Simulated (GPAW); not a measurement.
The system is GaAs.

```
As Ga
1.0
     0.00000    2.82685    2.82685
     2.82685    0.00000    2.82685
     2.82685    2.82685    0.00000
As Ga
1 1
Direct
  0.75000 0.75000 0.75000
  0.00000 0.00000 0.00000
```

```yaml
Program: GPAW 26.7.0
Task: relaxation of cell and atoms
Functional: PBE
Dispersion: D3(BJ)
Potentials_or_basis: GPAW PAW data sets (gpaw-data 1.2.1)
Cutoff: 600 eV
Basis: pw
k_mesh: 8 × 8 × 8
Occupations: fermi-dirac, width 0.05 eV
Spin: no spin polarisation
```

At the start: pressure 1.9 GPa; volume 22.59 Å³/atom.

How do energy, volume and symmetry change on relaxing?

Over 3 steps the energy falls by 3.3 meV/atom and the volume is 23.15 Å³/atom (+2.5 %); space group F-43m (No. 216, to 0.05 Å).

The path:
```
step  energy change (eV)  largest force (eV/Å)  pressure (GPa)  volume (Å³)
   1              0.0000                0.0000            1.86        45.18
   2             -0.0026                0.0000            1.43        45.43
   3             -0.0066                0.0000            0.05        46.30
```

Final structure:
```
CELL_PARAMETERS angstrom
0.00000 2.85010 2.85010
2.85010 0.00000 2.85010
2.85010 2.85010 0.00000
ATOMIC_POSITIONS crystal
As 0.75000 0.75000 0.75000
Ga 0.00000 0.00000 0.00000
```

Caveat: the real-space grid changes only in steps as the cell moves.

The PBE+D3(BJ) cell relaxation behind this (2 atoms in its input) needed 29 s of wall time on one thread of Arm Neoverse V1. The host was shared with other jobs.
